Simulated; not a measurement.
All numbers below come from DFT PBE, scalar-relativistic, plane waves, PAW. Settings: cutoff 420 eV, Γ-centred meshes spaced at most about 0.3 Å⁻¹, and about 0.25 Å⁻¹ or finer for metals (2π included), Gaussian smearing. No spin polarisation.

All energies are static (0 K, no zero-point motion).

Two forms of ZrN were relaxed alike.

A.

```
CELL_PARAMETERS angstrom
3.19291 0.00000 0.00000
-1.59646 2.76514 0.00000
0.00000 0.00000 5.49458
ATOMIC_POSITIONS crystal
Zr 0.66667 0.33333 0.75000
Zr 0.33333 0.66667 0.25000
N 0.00000 0.00000 0.00000
N 0.00000 0.00000 0.50000
```

B.

```
CELL_PARAMETERS angstrom
0.00000 2.29734 2.29734
2.29734 0.00000 2.29734
2.29734 2.29734 0.00000
ATOMIC_POSITIONS crystal
Zr 0.50000 0.50000 0.50000
N 0.00000 0.00000 0.00000
```

Question: Which would you expect to be lower, and how large is the difference?

Answer: B is lower, by 47 meV/atom. A has the anti-nickel arsenide type, space group P6_3/mmc (No. 194), 12.1 Å³/atom and no gap on its mesh; B has the rock salt type, space group Fm-3m (No. 225), 12.1 Å³/atom and no gap. In A, Zr has 6 N at 2.30 Å and 12 Zr at 3.19–3.31 Å; N has 6 Zr at 2.30 Å. In B, Zr has 6 N at 2.30 Å; N is surrounded by 6 Zr at 2.30 Å. Origin: A, reached from a Materials Project cell, among other starts; B, reached from a cell as deposited in COD, among other starts. Shaken at random and relaxed again, B came back. Checks on B: no imaginary mode at Γ (other wave vectors untested).

A magnetic state wasn't ruled out in cells without spin, among them Fm-3m.
